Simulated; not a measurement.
## SiC (Moissanite 3C) under changes of volume

One of the cells (10.346 Å³/atom); the others are scaled copies at fixed shape and fractional positions:

```
Si C
1.0
     0.00000    2.17900    2.17900
     2.17900    0.00000    2.17900
     2.17900    2.17900    0.00000
Si C
1 1
Direct
  0.00000 0.00000 0.00000
  0.75000 0.75000 0.75000
```

| Property | Result |
| --- | --- |
| Program | unnamed code |
| Functional | PBE |
| Potentials or basis | built-in PAW earlier set |
| Cutoff | 800 eV |
| Density cutoff | 3200 eV |
| k mesh | 10 × 10 × 10 |
| Occupations | fermi-dirac, width 0.05 eV |
| Spin | no spin polarisation |

| volume (Å³/atom) | energy over the lowest point (meV/atom) | pressure (GPa) | gap on the mesh (eV) |
| --- | --- | --- | --- |
| 9.725 | 43.05 | 19.0 | 1.30 |
| 9.932 | ? | ? | ? |
| 10.139 | 8.68 | 8.0 | 1.34 |
| 10.346 | 1.44 | 3.3 | 1.36 |
| 10.553 | 0.00 | -1.0 | 1.38 |
| 10.760 | 3.85 | -4.9 | 1.39 |
| 10.967 | 12.47 | -8.4 | 1.41 |

Problem. What does the run at 9.932 Å³/atom give?

Solution. Energy over the lowest point 22.34 meV/atom; pressure 13.2 GPa; gap on the mesh 1.32 eV.

Worked out: A Birch-Murnaghan fit of order 3 (a polynomial in V^(-2/3)) to the other rows has its minimum at 10.50 Å³/atom with B0 = V·E''(V) = 212 GPa and B' = 3.9. It gives 22.33 meV/atom at 9.932 Å³/atom, against the run's 22.34, and -dE/dV = 13.2 GPa, against 13.2. A straight line through the other rows of the gap, of slope 0.907 eV per unit of ln V, gives 1.32 eV, against the run's 1.32.

Energies are extrapolated to zero smearing.

A mesh can miss the band edges.

Time and hardware: 7 timed runs behind this (PBE single point; inputs of 2 atoms) took 1.9 to 2.6 s of wall time each (median 2.1 s), on 2 threads of Arm Neoverse V1. Launch command: `dft run input.yaml --threads 2 --pin off --max-ram 5120MiB --backend cpu --events-out ev --progress --plain --runs-dir out`. The hosts were shared, and the program was a development build.
